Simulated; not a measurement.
WO3, one structure, two calculations

Cell: a measured structure from the Crystallography Open Database (COD) whose atoms were relaxed with PBE, the cell held.

```cif
data_WO3
_symmetry_space_group_name_H-M 'P6/mmm'
_symmetry_Int_Tables_number 191
_cell_length_a 7.2980
_cell_length_b 7.2980
_cell_length_c 3.8990
_cell_angle_alpha 90.000
_cell_angle_beta 90.000
_cell_angle_gamma 120.000
loop_
_atom_site_label
_atom_site_type_symbol
_atom_site_symmetry_multiplicity
_atom_site_Wyckoff_symbol
_atom_site_fract_x
_atom_site_fract_y
_atom_site_fract_z
W W 3 f 0.5000 0.0000 0.0000
O4 O 3 g 0.5000 0.0000 0.5000
O7 O 6 l 0.2116 0.4231 0.0000
```

One atom of each set is listed.

First run. The numbers come from a DFT calculation (PBE, plane waves and PAW, scalar-relativistic, 420 eV cutoff, Γ-centred 4×4×6 k-points, Fermi–Dirac smearing 0.02 eV).

```json
{"site": "W", "V_zz (10²¹ V/m²)": "18.84", "η": "0.51"}
{"site": "O4", "V_zz (10²¹ V/m²)": "4.43", "η": "0.02"}
{"site": "O7", "V_zz (10²¹ V/m²)": "2.00", "η": "0.14"}
```

Second run. The same atoms and settings, except that spin–orbit coupling is included (fully relativistic PAW files).

Task: What does the second run give?

Result: 

```
site   V_zz     η  change of V_zz
   W  18.93  0.53           +0.09
  O4   4.52  0.01           +0.09
  O7   2.09  0.15           +0.09
```

The largest change of V_zz is on W, from 18.84 to 18.93. In per cent, |V_zz| changes by 0 on W, +2 to +4 on O (all sites that start above 0.5).

For the first run: At this cell the PBE pressure is 3.0 GPa (principal stresses up to 9 GPa in size), so it isn't the equilibrium cell of PBE.
For the second run: At this cell the PBE pressure is 2.7 GPa (principal stresses up to 9 GPa in size), so it isn't the equilibrium cell of PBE.

Timing: of two timed runs behind this (inputs of 12 atoms), the shorter took 18 s of wall time and the longer 1.7 min, on one thread of Arm Neoverse V2. Launch command: `dft run input.yaml --threads 1 --pin off --max-ram 2560MiB --backend cpu --events-out ev --progress --plain --runs-dir out`. The hosts were shared, so the times are rough. The program was a development build.
